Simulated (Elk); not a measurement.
Files that Elk wrote for SrTl, in atomic units. The calculation used DFT, PBE, all-electron APW+lo, Dirac cores, scalar-relativistic bands in Elk 11.2.3 with local patches.

```xyz
2
Lattice="4.0629 0.0000 0.0000 0.0000 4.0629 0.0000 0.0000 0.0000 4.0629" Properties=species:S:1:pos:R:3 pbc="T T T"
Sr    0.0000    0.0000    0.0000
Tl    2.0314    2.0314    2.0314
```

Structure from Materials Project entry mp-2434 (possibly hypothetical), not relaxed further.

Numerical set-up: a Γ-centred 7×7×7 k mesh, Fermi–Dirac smearing of 0.0272 eV, R·Kmax = 8 on the mean sphere radius, lmax = 10, no spin polarisation; local orbitals for empty d or f shells were added to the species files; no run of a second program bears this one out, and levels, gaps and moments can depend on Elk's basis and start.

EVALCORE.OUT

```
Species :    1 (Sr), atom :    1
 n =  1, l =  0, k =  1 :   -585.0704245    
 n =  2, l =  0, k =  1 :   -78.87313412    
 n =  2, l =  1, k =  1 :   -71.74253193    
 n =  2, l =  1, k =  2 :   -69.22847348    
 n =  3, l =  0, k =  1 :   -11.87143328    
 n =  3, l =  1, k =  1 :   -9.282062111    
 n =  3, l =  1, k =  2 :   -8.896663246    
 n =  3, l =  2, k =  2 :   -4.353197864    
 n =  3, l =  2, k =  3 :   -4.285944162    
Species :    2 (Tl), atom :    1
 n =  1, l =  0, k =  1 :   -3141.435223    
 n =  2, l =  0, k =  1 :   -558.5790386    
 n =  2, l =  1, k =  1 :   -536.0763904    
 n =  2, l =  1, k =  2 :   -460.1487570    
 n =  3, l =  0, k =  1 :   -133.0602848    
 n =  3, l =  1, k =  1 :   -122.9347757    
 n =  3, l =  1, k =  2 :   -106.0535979    
 n =  3, l =  2, k =  2 :   -89.38981142    
 n =  3, l =  2, k =  3 :   -85.78552450    
 n =  4, l =  0, k =  1 :   -29.43821270    
 n =  4, l =  1, k =  1 :   -25.07869793    
 n =  4, l =  1, k =  2 :   -20.97434162    
 n =  4, l =  2, k =  2 :   -13.87189890    
 n =  4, l =  2, k =  3 :   -13.10623049    
 n =  4, l =  3, k =  3 :   -3.938121556    
 n =  4, l =  3, k =  4 :   -3.768979489    
 n =  5, l =  0, k =  1 :   -4.457038000
```

LINENGY.OUT

```
Species : 1 (Sr), atom : 1
 APW functions :
  l = 0, energy derivative = 0 :   0.1500000000    
  l = 1, energy derivative = 0 :   0.1500000000    
  l = 2, energy derivative = 0 :   0.1500000000    
  l = 3, energy derivative = 0 :   0.1500000000    
  l = 4, energy derivative = 0 :   0.1500000000    
  l = 5, energy derivative = 0 :   0.1500000000    
  l = 6, energy derivative = 0 :   0.1500000000    
  l = 7, energy derivative = 0 :   0.1500000000    
  l = 8, energy derivative = 0 :   0.1500000000    
  l = 9, energy derivative = 0 :   0.1500000000    
  l = 10, energy derivative = 0 :   0.1500000000    
 local-orbital functions :
  l.o. = 1, l = 0, energy derivative = 0 :   0.1500000000    
  l.o. = 1, l = 0, energy derivative = 1 :   0.1500000000    
  l.o. = 2, l = 1, energy derivative = 0 :   0.1500000000    
  l.o. = 2, l = 1, energy derivative = 1 :   0.1500000000    
  l.o. = 3, l = 0, energy derivative = 0 :   0.1500000000    
  l.o. = 3, l = 0, energy derivative = 0 :   -1.112368989    
  l.o. = 4, l = 1, energy derivative = 0 :   0.1500000000    
  l.o. = 4, l = 1, energy derivative = 0 :  -0.4277737722    
  l.o. = 5, l = 2, energy derivative = 0 :   0.3000000000    
  l.o. = 5, l = 2, energy derivative = 1 :   0.3000000000    
Species : 2 (Tl), atom : 1
 APW functions :
  l = 0, energy derivative = 0 :   0.1500000000    
  l = 1, energy derivative = 0 :   0.1500000000    
  l = 2, energy derivative = 0 :   0.1500000000    
  l = 3, energy derivative = 0 :   0.1500000000    
  l = 4, energy derivative = 0 :   0.1500000000    
  l = 5, energy derivative = 0 :   0.1500000000    
  l = 6, energy derivative = 0 :   0.1500000000    
  l = 7, energy derivative = 0 :   0.1500000000    
  l = 8, energy derivative = 0 :   0.1500000000    
  l = 9, energy derivative = 0 :   0.1500000000    
  l = 10, energy derivative = 0 :   0.1500000000    
 local-orbital functions :
  l.o. = 1, l = 0, energy derivative = 0 :   0.1500000000    
  l.o. = 1, l = 0, energy derivative = 1 :   0.1500000000    
  l.o. = 2, l = 1, energy derivative = 0 :   0.1500000000    
  l.o. = 2, l = 1, energy derivative = 1 :   0.1500000000    
  l.o. = 3, l = 2, energy derivative = 0 :   0.1500000000    
  l.o. = 3, l = 2, energy derivative = 1 :   0.1500000000    
  l.o. = 4, l = 1, energy derivative = 0 :   0.1500000000    
  l.o. = 4, l = 1, energy derivative = 0 :   -2.439735089    
  l.o. = 5, l = 2, energy derivative = 0 :   0.1500000000    
  l.o. = 5, l = 2, energy derivative = 0 :  -0.2094086357
```

(1) The reference level, the Fermi level, lies at 0.19692 Ha. How far below it, in eV, is the 3p1/2 level of the first atom?

Results:

(1) 257.94 eV.

Timing: the Elk run behind this (2 atoms in its input) took 70 s (wall time) on one thread of Arm Neoverse V1. Launch command: `OMP_NUM_THREADS=1 elk`. The host was shared, so the time is rough.
